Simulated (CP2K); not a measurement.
Crystal: TaN.

```
Ta N
1.0
     5.51034    0.00000    0.00000
    -2.53023    4.31421    0.00000
    -0.66359    0.46453    2.79611
Ta N
3 3
Direct
  0.33419 0.66670 0.49934
  0.66628 0.33385 0.50213
  0.99708 0.99648 0.99916
  0.39061 0.99966 0.99680
  0.60955 0.60773 0.99838
  0.00229 0.39559 0.00419
```

Base run:

```yaml
Program: CP2K 2026.2
Functional: optB88-vdW
Potentials_or_basis: POTENTIAL_UZH Ta GTH-PBE-q13, N GTH-PBE-q5; DZVP-MOLOPT-PBE-GTH basis
Density_cutoff: 9184 eV
k_mesh: 6 × 6 × 9
Occupations: fermi-dirac, width 0.05 eV
Spin: no spin polarisation
```

Its results: band gap on the k mesh none (metal or under the smearing width); pressure 33.1 GPa; largest force 3.909 eV/Å.

Problem. The run is repeated on the same cell with these changes: functional from optB88-vdW to PBEsol. What comes out?

Solution. Band gap on the k mesh none (metal or under the smearing width); pressure 25.1 GPa; largest force 3.830 eV/Å.

Caveats: the potentials were made for another functional, which shifts forces and pressure; the basis of atomic orbitals isn't converged, which shifts pressures, moduli and gaps; the pressure on the cell as given is tens of GPa (some runs); spin-orbit coupling is left out, which moves the levels of the heavy elements (some runs).

Wall-clock times with 6 atoms in the input: PBEsol band structure, 2.5 min; optB88-vdW single point, 2.8 min. They ran on one thread of Arm Neoverse V2. Launch command of the longer: `OMP_NUM_THREADS=1 cp2k.psmp -i tan_scf.inp -o tan_scf.out`. This isn't a like-for-like benchmark. The hosts were shared with other jobs.
